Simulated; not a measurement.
## ZnPt₃ (Pm-3m) under several functionals

Plane-wave DFT with scalar-relativistic PAW potentials. The same structure was relaxed (cell and atoms, symmetry kept) in separate runs at each level. No spin polarisation.

Task: How do the levels PBE, PBE+D3(BJ), PBEsol, r2SCAN compare?

Result:
| level | cutoff (eV) | k mesh | V (Å³/atom) | a (Å) | B0 (GPa) |
| --- | --- | --- | --- | --- | --- |
| PBEsol | 420 | 12×12×12 | 14.543 | 3.875 | – |
| PBE+D3(BJ) | 420 | 12×12×12 | 14.653 | 3.884 | – |
| r2SCAN | 500 | 12×12×12 | 14.774 | 3.895 | 235 |
| PBE | 420 | 12×12×12 | 15.162 | 3.929 | – |

The usual order of volumes, PBEsol < PBE, holds here (14.543, 15.162 Å³/atom). As a rule PBEsol, built on the gradient expansion of slowly varying densities, lies between LDA and PBE; PBE's stronger gradient term for exchange weakens bonds. Adding D3 to PBE changes the volume by -3.4 %; the term is attractive, so it pulls cells in. In metals the pairwise form ignores screening by the conduction electrons and often pulls in too far. r2SCAN lies 2.6 % under PBE in volume.

Spin–orbit coupling is left out, which can shift energies with elements as heavy as these.

Wall times with 4 atoms in the input, where recorded: r2SCAN single point (4 runs), 21 to 23 s each; PBE cell relaxation, 54 s; PBE+D3(BJ) cell relaxation, 59 s; r2SCAN cell relaxation, 83 s; PBEsol cell relaxation, 86 s. They ran on one thread of various Arm Neoverse processors. Each time covers all that its run computed. The hosts were shared, and the program was a development build.
